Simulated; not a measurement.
**AlGaN2: straining the crystal, biaxial strain in the a-b plane**

One table from this session's results is given with a row withheld; the runs are named, their logs left out.

Program: an electronic-structure code. Level of theory: DFT LDA, scalar-relativistic, plane waves, PAW. These are calculated values, not measurements.

## The structure to begin with

Symmetry: P3m1, No. 156, trigonal system. Conventional cell: a = 3.119 Å, b = 3.119 Å, c = 5.052 Å, α = 90.00°, β = 90.00°, γ = 120.00°. Around Al (site symmetry 3m) lie 4 N at 1.88 to 1.89 Å. Ga (site symmetry 3m) has 4 N at 1.92 to 1.94 Å as nearest neighbours. N (site symmetry 3m) is surrounded by 3 Al at 1.89 Å and 1 Ga at 1.94 Å. N (site symmetry 3m) is surrounded by 1 Al at 1.88 Å and 3 Ga at 1.92 Å.

Coordinates:

```
Al Ga N
1.0
     3.11940    0.00000    0.00000
    -1.55970    2.70148    0.00000
     0.00000    0.00000    5.05209
Al Ga N
1 1 2
Direct
  0.00000 0.00000 0.99952
  0.66667 0.33333 0.49720
  0.66667 0.33333 0.11284
  0.00000 0.00000 0.62684
```

It goes back to an entry of the Materials Project, which need not be the stable form.

It is the result of an earlier relaxation at this level (volume 10.64 Å³/atom; gap on the mesh: 3.09 eV).

Set-up of the first run:

Contents of input.yaml:

```yaml
crystal:
  lattice:
    - [3.1194020531, 0.0, 0.0]
    - [-1.5597010266, 2.7014814226, 0.0]
    - [0.0, 0.0, 5.0520926778]
  atoms:
    - { symbol: Al, position: [0.0, 0.0, 0.9995151814] }
    - { symbol: Ga, position: [0.6666666667, 0.3333333333, 0.4972036941] }
    - { symbol: "N", position: [0.6666666667, 0.3333333333, 0.1128429981] }
    - { symbol: "N", position: [0.0, 0.0, 0.6268381364] }
basis:
  ecutwfc: 420
kpoints:
  mp_grid: { grid: [12, 12, 6] }
hamiltonian:
  xc: lda
scf:
  occupations: { method: gaussian, width: 0.02 }
output:
  forces: true
  stress: true
  eigenvalues: true
```

The run is started by

```bash
$ dft run input.yaml --threads 1 --pin off --max-ram 2560MiB --backend cpu --events-out ev --progress --plain --runs-dir out
```

Steps of the session up to this table: Reference cell for the strains; The gap over the whole zone; Strain -2.0 %; The gap over the whole zone at -2.0 %; At +2.0 %; Seeking the band edges at +2.0 %; At -4.0 %; Seeking the band edges at -4.0 %; The cell strained by +4.0 %; Seeking the band edges at +4.0 %; At -6.0 %; The gap over the whole zone at -6.0 %; Strain +6.0 %; The gap over the whole zone at +6.0 %.

One table of the session follows, with a row left open; its other results are not shown here.

Lengths are those of the vectors of the cell that was run; stresses in GPa:

```
strain (%)  ΔE (meV/atom)  a (Å)  b (Å)  c (Å)
      -6.0          126.1  2.932  2.932  5.207
      -4.0           53.9  2.995  2.995  5.156
      -2.0              ?      ?      ?      ?
      +0.0            0.0  3.119  3.119  5.052
      +2.0           12.0  3.182  3.182  4.999
      +4.0           45.6  3.244  3.244  4.943
      +6.0           97.6  3.307  3.307  4.882
```

Q: Estimate the row for strain (%) = -2.0 from the others.

Worked estimate for «ΔE (meV/atom)». A straight line through the neighbours (-4.0, 53.9) and (0.0, 0.0) gives 53.9 + (0.0 − 53.9) × (-2.0 + 4.0) / (0.0 + 4.0) = 26.9; a parabola fitted to 4 rows on both sides gives 12.9.

As computed: ΔE (meV/atom): 12.9; a (Å): 3.057; b (Å): 3.057; c (Å): 5.105. In «ΔE (meV/atom)» the line misses by +14.0 and the parabola by 0.0.

ΔE is over the unstrained cell. Stress in GPa, positive in compression, on the Cartesian axes of the input.

Cost: 15 timed runs behind this (inputs of 4 atoms) took 12 s to 2.3 min of wall time each (median 27 s), on one thread of Intel Xeon 6975P-C (Granite Rapids) or Intel Xeon at 2.5 GHz (Skylake/Cascade Lake). Of these: LDA single point, 12 s; LDA cell relaxation (7 runs), 27 s to 2.3 min each. Each time covers all that its run computed. The hosts were shared, so the times are rough. The program was a development build.
